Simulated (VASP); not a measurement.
YN under changes of volume

One of the cells (17.768 Å³/atom); the others are scaled copies at fixed shape and fractional positions:

```
Y N
1.0
     4.06663    0.00000    0.00000
    -2.03331    3.52180    0.00000
     0.00000    0.00000    4.96248
Y N
2 2
Direct
  0.66667 0.33333 0.25000
  0.33333 0.66667 0.75000
  0.66667 0.33333 0.75000
  0.33333 0.66667 0.25000
```

The cell comes from a database or a generator and needn't be the stable form of this composition.

| Property | Result |
| --- | --- |
| Program | VASP 6.6.1 |
| Functional | PBE |
| Potentials or basis | VASP PAW PBE potentials, release 64 (Y_sv, N) |
| Cutoff | 520 eV |
| k mesh | 8 × 8 × 6 |
| Occupations | fermi-dirac, width 0.05 eV |
| Spin | no spin polarisation |

```tsv
volume (Å³/atom)	energy over the lowest point (meV/atom)	pressure (GPa)	gap on the mesh (eV)
16.374	18.97	7.5	0.78
16.723	6.15	4.2	0.81
17.071	0.00	1.3	0.83
17.768	5.14	-3.6	0.87
18.116	15.31	-5.8	0.89
18.465	?	?	?
```

Q: What does the run at 18.465 Å³/atom give?

A: Energy over the lowest point 29.88 meV/atom; pressure -7.7 GPa; gap on the mesh 0.90 eV.

Worked out: A Birch-Murnaghan fit of order 3 (a polynomial in V^(-2/3)) to the other rows has its minimum at 17.25 Å³/atom with B0 = V·E''(V) = 130 GPa and B' = 4.0 at fixed shape and positions, which overstates the stiffness. It gives 29.96 meV/atom at 18.465 Å³/atom, against the run's 29.88, and -dE/dV = -7.7 GPa, against -7.7. A straight line through the other rows of the gap, of slope 1.06 eV per unit of ln V, extrapolates to 0.91 eV, against the run's 0.90.

Energies are extrapolated to zero smearing.

A mesh can miss the band edges. Spin-orbit coupling on Y is left out.

Time and hardware: 5 timed runs behind this (PBE equation of state; inputs of 4 atoms) needed 37 to 45 s of wall time each (median 40 s), on one MPI rank of AMD EPYC 9R45 (Zen 5). Launch command: `mpirun -np 1 vasp_std > vasp.out`. The hosts were shared, so the times are rough.
